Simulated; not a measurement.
# ZrS (Fm-3m): settings compared

Aim: see how the results for ZrS move with the level of theory and the settings. Levels: RPBE+D4, PBEsol+D3(BJ), revPBE+D3(BJ), RPBE, PBE. Tasks: relaxation of cell and atoms, single point.

All numbers are computed with an electronic-structure code; they aren't measurements. Logs are shortened: lines on timing, memory, paths and dates and some standing lists are left out, and cuts for length are marked.

### Step 1. The crystal as given

The structure is cubic, space group Fm-3m (No. 225). The conventional cell has a = 5.250 Å, b = 5.250 Å, c = 5.250 Å, α = 90.00°, β = 90.00°, γ = 90.00°. Zr (site symmetry m-3m) has 6 S at 2.62 Å as nearest neighbours. S (site symmetry m-3m) is surrounded by 6 Zr at 2.62 Å.

### Step 2. Relaxation of cell and atoms, RPBE+D4

input.yaml

```yaml
crystal:
  lattice:
    - [0.0, 2.625, 2.625]
    - [2.625, 0.0, 2.625]
    - [2.625, 2.625, 0.0]
  atoms:
    - { symbol: Zr, position: [0.0, 0.0, 0.0] }
    - { symbol: S, position: [0.5, 0.5, 0.5] }
kpoints:
  mp_grid: { grid: [9, 9, 9] }
scf:
  occupations: { method: fermi_dirac, width: 0.05 }
hamiltonian:
  xc: rpbe
  dispersion: d4
  pseudopotentials: { kind: all_electron, lapw: { basis_error: 0.001 } }
output:
  forces: true
  stress: true
relax:
  f_tol: 0.02
  max_steps: 60
  cell: {}
```

Potentials or basis: all-electron LAPW, scalar-relativistic.

Launch:

```
> dft run input.yaml --threads 1 --pin off --max-ram 3072MiB --backend cpu --events-out ev --progress --plain --runs-dir out
```

Log:

```text
Warning: RAYON_NUM_THREADS=1 ignored (pool sized by the plan → 1); use --threads N
The last accepted step is kept in <dir> (removed where the run ends without a failure and the disk answers)
LAPW: plane waves up to 7.668 Å⁻¹, error target 1.0e-3 eV per atom; small_component_spin mean_spin; S in spheres of 1.147 Å, 14 of its electrons in bands, Dirac shells []; Zr in spheres of 1.399 Å, 28 of its electrons in bands, Dirac shells [] (how accurate: hamiltonian.pseudopotentials.lapw.basis_error, Limitations)
Engine: dft, aarch64-unknown-linux-gnu
Pseudopotentials: kind: all_electron
Pseudopotential: Zr, LAPW, valence charge 28, lapw/all_electron/scalar/gaussian/Zr, Koelling and Harmon's equation, gaussian nucleus
Pseudopotential: S, LAPW, valence charge 14, lapw/all_electron/scalar/gaussian/S, Koelling and Harmon's equation, gaussian nucleus
Functional definition: RPBE
  parameter kappa = 0.804
  parameter beta = 0.06672455060314922
  exchange = rpbe_x(kappa = kappa, mu = beta*pi^2/3)
  correlation = pbe_c(beta = beta)
Crystal: 2 atoms, lattice volume = 36.176 Å³
Basis set: ecut = 224.02487828356558 eV, 283 PW (Γ), exchange–correlation at level 2
Bands: 26, of which v1, the nominal top of the filled ones, is band 21 counted from 1 (20 counted from 0)
Symmetry: 48 space group operations
Space group: Fm-3m (ITA 225), of the structure as read, at distance tolerance 3.3e-5 Å
k-points: 35 of 729
Non-local potential: Zr, projectors of the file, none
Non-local potential: S, projectors of the file, none
Initial density: superposition of atomic densities (chi_scale 0.1, normalization cell, long waves kept (reshape's long-wave potential 0.00 eV rms))
Initial wavefunctions: plane waves of lowest kinetic energy (no species holds an atomic orbital)
Functional: x = rpbe, c = pbe(β = 0.06672455060314922)
iter 1 solved again at ethr=1.11e-3 eV; its pass at ethr=1.00e-1 eV (dr2=4.67e-1 eV) is discarded
SCF iter   1: F=—  HF=-108804.096836 eV  |F-HF|=—  |Δ(HF+E_count)|=         —  Δρ=2.66e-2  dr2=4.67e-1  ethr=1.11e-3  ⟨swp⟩=2.0  Hψ=5798  notcnv=0
preconditioner: auto → Kerker (q_TF=auto, 2.797 Å⁻¹)  [metal: Δε(μ)=0.118 eV  Ē_g=9.680 eV  σ=0.050 eV  W_gap=0.48  n_scr=14 (ndim 8)  ℏωp=19.5 eV  f_vac=0.000  D(μ)=1.43/eV (n_scr^D=14)]
SCF iter   2: F=—  HF=-108803.957008 eV  |F-HF|=—  |Δ(HF+E_count)|=   1.40e-1  Δρ=1.35e-2  dr2=1.22e-1  ethr=1.11e-3  ⟨swp⟩=2.0  Hψ=2890  notcnv=0
SCF iter   3: F=—  HF=-108803.948765 eV  |F-HF|=—  |Δ(HF+E_count)|=   8.24e-3  Δρ=8.24e-3  dr2=4.67e-2  ethr=2.90e-4  ⟨swp⟩=2.0  Hψ=2695  notcnv=0
iter 4 solved again at ethr=1.34e-6 eV; its pass at ethr=1.11e-4 eV (dr2=5.61e-4 eV) is discarded
SCF iter   4: F=—  HF=-108803.948265 eV  |F-HF|=—  |Δ(HF+E_count)|=         —  Δρ=1.57e-3  dr2=5.62e-4  ethr=1.34e-6  ⟨swp⟩=2.0  Hψ=4683  notcnv=0
the basis was enlarged: its passes take 304.1 KiB over the memory plan, 1 of 1 planned eigensolver slots
SCF iter   5: F=—  HF=-108803.947445 eV  |F-HF|=—  |Δ(HF+E_count)|=   8.20e-4  Δρ=4.42e-4  dr2=4.09e-5  ethr=1.34e-6  ⟨swp⟩=2.9  Hψ=2801  notcnv=0
SCF iter   6: F=—  HF=-108803.947466 eV  |F-HF|=—  |Δ(HF+E_count)|=   2.10e-5  Δρ=1.59e-4  dr2=1.29e-5  ethr=9.73e-8  ⟨swp⟩=3.0  Hψ=2808  notcnv=0
SCF iter   7: F=—  HF=-108803.947466 eV  |F-HF|=—  |Δ(HF+E_count)|=   8.20e-7  Δρ=5.59e-5  dr2=1.08e-6  ethr=3.06e-8  ⟨swp⟩=2.1  Hψ=2738  notcnv=0
SCF iter   8: F=-108803.947466 eV  HF=-108803.947466 eV  |F-HF|=3.64e-8  |Δ(HF+E_count)|=   2.68e-7  Δρ=1.51e-5  dr2=9.81e-8  ethr=2.58e-9  ⟨swp⟩=3.0  Hψ=2806  notcnv=0
SCF 1 converged in 8 iterations: F = -108803.947466 eV  dr2 = 9.81e-8
relax step   1: F+E_penalty+E_count = -108803.94746617 eV  Δ(F+E_penalty+E_count) = +0.000e0 eV  max|allowed force component| = 1.413e-30 eV/Å  Δτ_max = 0.0000 Å  P = -5.326 GPa  Ω = 36.176 Å³  (8 SCF iters, accepted)
Crystal: 2 atoms, lattice volume = 33.872 Å³
Basis set: ecut = 234.07202210024403 eV, 283 PW (Γ), exchange–correlation at level 2
Initial density: handed on by an earlier stage of this run
Initial wavefunctions: those handed on with the density
iter 1 solved again at ethr=1.28e-6 eV; its pass at ethr=1.00e-1 eV (dr2=5.38e-4 eV) is discarded
SCF iter   1: F=—  HF=-108803.964587 eV  |F-HF|=—  |Δ(HF+E_count)|=         —  Δρ=9.94e-4  dr2=4.75e-4  ethr=1.28e-6  ⟨swp⟩=4.2  Hψ=4863  notcnv=0
preconditioner: auto → none  [insulator: Δε(μ)=0.129 eV  Ē_g=9.707 eV  σ=0.050 eV  W_gap=0.53  n_scr=14 (ndim 8)  ℏωp=20.2 eV  f_vac=0.000  D(μ)=1.28/eV (n_scr^D=14)  ε∞_Penn≈5.3]
iter 2 solved again at ethr=8.23e-8 eV; its pass at ethr=1.13e-6 eV (dr2=3.46e-5 eV) is discarded
SCF iter   2: F=—  HF=-108803.964448 eV  |F-HF|=—  |Δ(HF+E_count)|=   1.38e-4  Δρ=2.95e-4  dr2=3.46e-5  ethr=8.23e-8  ⟨swp⟩=2.0  Hψ=4564  notcnv=0
SCF iter   3: F=—  HF=-108803.964437 eV  |F-HF|=—  |Δ(HF+E_count)|=   1.11e-5  Δρ=1.90e-4  dr2=1.28e-5  ethr=8.23e-8  ⟨swp⟩=2.7  Hψ=2769  notcnv=0
SCF iter   4: F=—  HF=-108803.964442 eV  |F-HF|=—  |Δ(HF+E_count)|=   4.20e-6  Δρ=8.70e-5  dr2=2.79e-6  ethr=3.05e-8  ⟨swp⟩=2.0  Hψ=2681  notcnv=0
SCF iter   5: F=—  HF=-108803.964442 eV  |F-HF|=—  |Δ(HF+E_count)|=   3.97e-7  Δρ=1.99e-5  dr2=1.40e-7  ethr=6.64e-9  ⟨swp⟩=2.0  Hψ=2681  notcnv=0
SCF iter   6: F=-108803.964442 eV  HF=-108803.964442 eV  |F-HF|=1.09e-9  |Δ(HF+E_count)|=   4.63e-8  Δρ=2.67e-6  dr2=2.12e-9  ethr=3.33e-10  ⟨swp⟩=2.2  Hψ=2690  notcnv=0
SCF 2 converged in 6 iterations: F = -108803.964442 eV  dr2 = 2.12e-9
relax step   2: F+E_penalty+E_count = -108803.96444199 eV  Δ(F+E_penalty+E_count) = -1.698e-2 eV  max|allowed force component| = 8.217e-31 eV/Å  Δτ_max = 0.0000 Å  P = +3.506 GPa  Ω = 33.872 Å³  (6 SCF iters, accepted)
Crystal: 2 atoms, lattice volume = 34.750 Å³
Basis set: ecut = 230.11034518872017 eV, 283 PW (Γ), exchange–correlation at level 2
iter 1 solved again at ethr=1.05e-7 eV; its pass at ethr=1.00e-1 eV (dr2=4.41e-5 eV) is discarded
SCF iter   1: F=—  HF=-108803.973146 eV  |F-HF|=—  |Δ(HF+E_count)|=         —  Δρ=3.53e-4  dr2=6.07e-5  ethr=1.05e-7  ⟨swp⟩=4.3  Hψ=4955  notcnv=0
preconditioner: auto → none  [insulator: Δε(μ)=0.123 eV  Ē_g=9.557 eV  σ=0.050 eV  W_gap=0.51  n_scr=14 (ndim 8)  ℏωp=19.9 eV  f_vac=0.000  D(μ)=1.32/eV (n_scr^D=14)  ε∞_Penn≈5.3]
SCF iter   2: F=—  HF=-108803.973131 eV  |F-HF|=—  |Δ(HF+E_count)|=   1.57e-5  Δρ=1.11e-4  dr2=4.97e-6  ethr=1.05e-7  ⟨swp⟩=2.3  Hψ=2728  notcnv=0
SCF iter   3: F=—  HF=-108803.973129 eV  |F-HF|=—  |Δ(HF+E_count)|=   1.65e-6  Δρ=7.16e-5  dr2=1.91e-6  ethr=1.18e-8  ⟨swp⟩=2.5  Hψ=2766  notcnv=0
SCF iter   4: F=—  HF=-108803.973129 eV  |F-HF|=—  |Δ(HF+E_count)|=   5.29e-7  Δρ=3.24e-5  dr2=3.98e-7  ethr=4.54e-9  ⟨swp⟩=2.0  Hψ=2709  notcnv=0
iter 5 solved again at ethr=4.66e-11 eV; its pass at ethr=9.48e-10 eV (dr2=1.96e-8 eV) is discarded
SCF iter   5: F=-108803.973129 eV  HF=-108803.973129 eV  |F-HF|=1.31e-9  |Δ(HF+E_count)|=   5.46e-8  Δρ=7.36e-6  dr2=1.96e-8  ethr=4.66e-11  ⟨swp⟩=2.0  Hψ=4585  notcnv=0
SCF 3 converged in 5 iterations: F = -108803.973129 eV  dr2 = 1.96e-8
relax step   3: F+E_penalty+E_count = -108803.97312944 eV  Δ(F+E_penalty+E_count) = -8.687e-3 eV  max|allowed force component| = 1.249e-30 eV/Å  Δτ_max = 0.0000 Å  P = -0.250 GPa  Ω = 34.750 Å³  (5 SCF iters, accepted)
Crystal: 2 atoms, lattice volume = 34.689 Å³
Basis set: ecut = 230.38260431547477 eV, 283 PW (Γ), exchange–correlation at level 2
iter 1 solved again at ethr=1.41e-9 eV; its pass at ethr=1.00e-1 eV (dr2=5.90e-7 eV) is discarded
SCF iter   1: F=—  HF=-108803.973175 eV  |F-HF|=—  |Δ(HF+E_count)|=         —  Δρ=1.90e-5  dr2=1.91e-7  ethr=1.41e-9  ⟨swp⟩=5.0  Hψ=4874  notcnv=0
preconditioner: auto → none  [insulator: Δε(μ)=0.123 eV  Ē_g=9.564 eV  σ=0.050 eV  W_gap=0.51  n_scr=14 (ndim 8)  ℏωp=19.9 eV  f_vac=0.000  D(μ)=1.32/eV (n_scr^D=14)  ε∞_Penn≈5.3]
iter 2 solved again at ethr=4.09e-11 eV; its pass at ethr=4.54e-10 eV (dr2=1.72e-8 eV) is discarded
SCF iter   2: F=-108803.973178 eV  HF=-108803.973178 eV  |F-HF|=3.38e-8  |Δ(HF+E_count)|=   3.14e-6  Δρ=5.79e-6  dr2=1.73e-8  ethr=4.09e-11  ⟨swp⟩=2.0  Hψ=4636  notcnv=0
SCF 4 converged in 2 iterations: F = -108803.973178 eV  dr2 = 1.73e-8
relax step   4: F+E_penalty+E_count = -108803.97317808 eV  Δ(F+E_penalty+E_count) = -4.864e-5 eV  max|allowed force component| = 1.282e-30 eV/Å  Δτ_max = 0.0000 Å  P = -0.004 GPa  Ω = 34.689 Å³  (2 SCF iters, accepted)
iter 1 solved again at ethr=4.27e-11 eV; its pass at ethr=1.00e-1 eV (dr2=1.79e-8 eV) is discarded
SCF iter   1: F=—  HF=-108803.973175 eV  |F-HF|=—  |Δ(HF+E_count)|=         —  Δρ=5.77e-6  dr2=1.70e-8  ethr=4.27e-11  ⟨swp⟩=3.3  Hψ=4778  notcnv=0
SCF iter   2: F=-108803.973178 eV  HF=-108803.973178 eV  |F-HF|=1.21e-9  |Δ(HF+E_count)|=   3.22e-6  Δρ=3.79e-6  dr2=7.19e-9  ethr=4.05e-11  ⟨swp⟩=3.0  Hψ=3045  notcnv=0
SCF 5 converged in 2 iterations: F = -108803.973178 eV  dr2 = 7.19e-9
relax step   5: F+E_penalty+E_count = -108803.97317791 eV  Δ(F+E_penalty+E_count) = +1.644e-7 eV  max|allowed force component| = 1.241e-30 eV/Å  Δτ_max = 0.0000 Å  P = -0.003 GPa  Ω = 34.689 Å³  stress off target by 3.19e-3 GPa  SCF on the basis re-selected at this cell (its energy is not comparable with the rows above)  (2 SCF iters)
basis re-selected at this cell: Δ(F+E_penalty+E_count) = +1.644e-7 eV, ΔP = +0.000 GPa vs the last step (what re-selecting the basis moved, after the strain that the cell walked since its last selection, with what the two solves' SCF thresholds leave and, on support functions, any second-order correction that the steps lacked; it is no measure of the basis error at this ecutwfc). This SCF's stress stands 3.19e-3 GPa from its target on what of the cell is left free (relax.cell.stress_tol is 5.00e-2 GPa) and its largest allowed force component is 1.24e-30 eV/Å (relax.f_tol is 2.00e-2 eV/Å): within both
SCF converged after 2 iterations
Free energy (F): -108803.973178 eV
Harris-Foulkes:  -108803.973178 eV  (|F-HF|=1.21e-9)
Internal energy: -108803.962070 eV  (E = F + TS)
E sigma→0 (E₀):  -108803.967624 eV
Entropy (-TS):   -0.011108 eV (-5.554 meV/atom)
Fermi energy:    17.018088 eV
--- Per-component energies (eV) ---
  E_band       = -4524.532652
  E_kinetic    = 112076.619565
  E_xc         = -3822.827105
  E_electrostatic = -217056.466641  (all electrons and nuclei)
  E_disp       = -1.287889  (pairwise vdW)
  E_smearing   = -0.011108  (= −TS)
  E_closure    = 0.000000  (closes the sum)
  E_atoms      = -108789.398261  (free atoms, spherical and without spin; not in F)
  Σ components = -108803.973178   (vs F -108803.973178, Δ=0.00e0)
  Basis errors (estimates in eV, not in F): energy 3.7e-4 per atom: plane waves 3.3e-4 (1.9e-4 summed), levels above the bands 2.7e-23, relativity 6.7e-8, radial functions 4.1e-5, core shells 9.9e-7; eigenvalues (radial functions only) 1.1e-6; not estimated: angular momenta, meshes, grids; target (lapw.basis_error) 1.0e-3; muffin-tin radii S 1.131 Å, Zr 1.380 Å
--- Forces (eV/Å), atoms counted from 1 ---
  atom   1  Zr    -0.00000000     0.00000000     0.00000000
  atom   2  S      0.00000000    -0.00000000    -0.00000000
  max |Σ_I F_I| component: 2.14e-30 eV/Å
--- Stress (GPa, compression-positive) ---
       -0.003189      -0.000000      -0.000000
       -0.000000      -0.003189      -0.000000
       -0.000000      -0.000000      -0.003189
  P = ⅓ Tr σ = -0.0032 GPa (-0.032 kbar)
--- Relaxed structure (4 steps of the walk, 4 accepted, 1 SCFs on fresh bases) ---
  F+E_penalty+E_count = -108803.97317791 eV   max|allowed force component| = 1.241e-30 eV/Å   (the final SCF, on the basis selected at the relaxed cell)
  cell:  # Å, volume = 34.6887 Å³
    - [-9.872283349888281e-35, 2.588526354886132, 2.588526354886132]
    - [2.588526354886132, -3.1049923289304415e-34, 2.588526354886132]
    - [2.588526354886132, 2.588526354886132, -3.1049923325457505e-34]
  atoms:
    - { symbol: Zr, position: [-2.598476909093781e-35, 1.8342189946544017e-35, 2.751328491981622e-35] }
    - { symbol: S, position: [0.5, 0.5, 0.5] }
```

Run time: 21 s. Hardware: 1 thread of Arm Neoverse V1, shared host; peak memory 0.29 GiB.

What came out:

| Quantity | Value |
| --- | --- |
| Free energy | -108803.9732 eV |
| Relaxed volume | 17.34 Å³/atom |
| Relaxed cell | a = 3.661 Å, b = 3.661 Å, c = 3.661 Å, α = 60.00°, β = 60.00°, γ = 60.00° |
| Space group after relaxing (to 0.05 Å) | Fm-3m (No. 225) |
| Energy gained by relaxing | 12.9 meV/atom |
| Ionic steps | 5 |
| Pressure after relaxing | 0.0 GPa |

The path:
| step | energy change (eV) | largest force (eV/Å) | volume (Å³) |
| --- | --- | --- | --- |
| 1 | 0.0000 | 0.0000 | 36.18 |
| 2 | -0.0170 | 0.0000 | 33.87 |
| 3 | -0.0257 | 0.0000 | 34.75 |
| 4 | -0.0257 | 0.0000 | 34.69 |
| 5 | -0.0257 | 0.0000 | 34.69 |

Final structure:
```
CELL_PARAMETERS angstrom
0.00000 2.58853 2.58853
2.58853 0.00000 2.58853
2.58853 2.58853 0.00000
ATOMIC_POSITIONS crystal
Zr 0.00000 0.00000 0.00000
S 0.50000 0.50000 0.50000
```

(Continued in part 2 of 3.)
